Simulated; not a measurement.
An input (plane waves, PAW) for LaRuSi that has something wrong with it:

```yaml
crystal:
  lattice:
    - [4.2529119989, 0.0, 0.0]
    - [0.0, 4.2529119989, 0.0]
    - [0.0, 0.0, 7.1796394184]
  atoms:
    - { symbol: LAx, position: [0.5, 0.0, 0.6837871299] }
    - { symbol: La, position: [0.0, 0.5, 0.3162128701] }
    - { symbol: Si, position: [0.5, 0.0, 0.1655063201] }
    - { symbol: Si, position: [0.0, 0.5, 0.8344936799] }
    - { symbol: Ru, position: [0.0, 0.0, 0.0] }
    - { symbol: Ru, position: [0.5, 0.5, 0.0] }
basis:
  ecutwfc: 420
  ecutrho_ratio: 4
kpoints:
  mp_grid: { grid: [8, 8, 4] }
hamiltonian:
  xc: pbe
scf:
  occupations: { method: gaussian, width: 0.05 }
  max_iter: 60
output:
  forces: true
  stress: true
magnetization:
  noncollinear: true
  spin_orbit: true
```

Launched as:
```sh
dft run input.yaml --threads 4 --pin off --max-ram 8192MiB --backend cpu --events-out ev --progress --plain --runs-dir out
```

Problem. What is wrong with it?

Solution. An unknown element. Against the sound input: crystal.atoms[0].symbol: "La" → "LAx" (the cap on iterations is only a precaution).

What the program printed:

```
Error: YAML parse error: error: line 7 column 17: `LAx` is not an element symbol (H … Og, case-exact)
```

The input was refused before any iteration. It ran for 0.02 s on 4 threads of Arm Neoverse V1 (shared host), peak memory 0.02 GiB. The run before the change (PBE with spin–orbit coupling, 420 eV, 8×8×4 mesh) gave:

| run | P (GPa) | gap on the mesh (eV) | cell moment (μB) | largest force component (eV/Å) |
| --- | --- | --- | --- | --- |
| sound | 0.0 | metal | 0.00 (no moment typed) | 0.004 |

The chain of runs began from a cell as deposited in COD, expanded in volume.
